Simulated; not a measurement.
**ZrB: a trigonal deformation path**

The task here is to estimate one member of a computed series from the others.

Computed with an electronic-structure code (DFT PBE, scalar-relativistic, plane waves, PAW, unless a step's input says otherwise).

## Starting point

The structure is cubic, space group Fm-3m (No. 225). The conventional cell has a = 4.650 Å, b = 4.650 Å, c = 4.650 Å, α = 90.00°, β = 90.00°, γ = 90.00°. Zr (site symmetry m-3m) is surrounded by 6 B at 2.33 Å. B (site symmetry m-3m) is surrounded by 6 Zr at 2.33 Å.

As a file:

```cif
data_structure
_symmetry_space_group_name_H-M 'P 1'
_symmetry_Int_Tables_number 1
_cell_length_a 3.2880
_cell_length_b 3.2880
_cell_length_c 3.2880
_cell_angle_alpha 60.000
_cell_angle_beta 60.000
_cell_angle_gamma 60.000
_cell_volume 25.14
loop_
_atom_site_label
_atom_site_type_symbol
_atom_site_fract_x
_atom_site_fract_y
_atom_site_fract_z
_atom_site_occupancy
Zr1 Zr 0.00000 0.00000 0.00000 1
B1 B 0.50000 0.50000 0.50000 1
```

Source of the structure: the Crystallography Open Database.

Set-up of the first run:

File input.yaml:

```yaml
crystal:
  lattice:
    - [0.0, 2.325, 2.325]
    - [2.325, 0.0, 2.325]
    - [2.325, 2.325, 0.0]
  atoms:
    - { symbol: Zr, position: [0.0, 0.0, 0.0] }
    - { symbol: B, position: [0.5, 0.5, 0.5] }
basis:
  ecutwfc: 420
kpoints:
  mp_grid: { grid: [6, 6, 6] }
hamiltonian:
  xc: pbe
scf:
  occupations: { method: gaussian, width: 0.1 }
output:
  forces: true
  stress: true
  eigenvalues: true
```

Launch:

```sh
$ dft run input.yaml --threads 1 --pin off --max-ram 1228MiB --backend cpu --events-out ev --progress --plain --runs-dir out
```

Among the steps run: Quick check of gap, pressure and forces; The reference: the undisturbed cell on the scan's mesh; Point ρ = 0.500; Point ρ = 2.000; ρ = 0.710; Point ρ = 1.410; At ρ = 0.600; Point ρ = 0.850; Point ρ = 1.200; ρ = 1.700; Point ρ = 0.930; At ρ = 1.080.

One table of the session follows, with a row left open; its other results are not shown here.

Collected from the runs (energy zero: the undisturbed cell):

| ρ | ΔE (meV/atom) | pressure (GPa) |
| --- | --- | --- |
| 0.500 | 373.3 | 17.8 |
| 0.600 | 273.6 | 22.4 |
| 0.710 | 164.0 | 30.3 |
| 0.850 | 63.1 | 34.0 |
| 0.930 | 15.2 | 34.7 |
| 1.000 | 0.0 | 34.8 |
| 1.080 | 20.5 | 34.7 |
| 1.200 | ? | ? |
| 1.410 | 428.5 | 33.3 |
| 1.700 | 930.5 | 32.8 |
| 2.000 | 1302.2 | 29.3 |

Estimate the missing values for ρ = 1.200.

Worked estimate for «ΔE (meV/atom)». A straight line through the neighbours (1.080, 20.5) and (1.410, 428.5) gives 20.5 + (428.5 − 20.5) × (1.200 − 1.080) / (1.410 − 1.080) = 168.9; a parabola fitted to 4 rows on both sides gives 153.9.

The run gave: ΔE (meV/atom): 119.2; pressure (GPa): 34.0. In «ΔE (meV/atom)» the line misses by +49.7 and the parabola by +34.7.

Run times: 11 of the runs behind this (PBE single point; inputs of 2 atoms) took 4.4 to 19 s of wall time each (median 12 s), on one thread of Arm Neoverse V1. The hosts were shared, so the times are rough. The program was a development build.
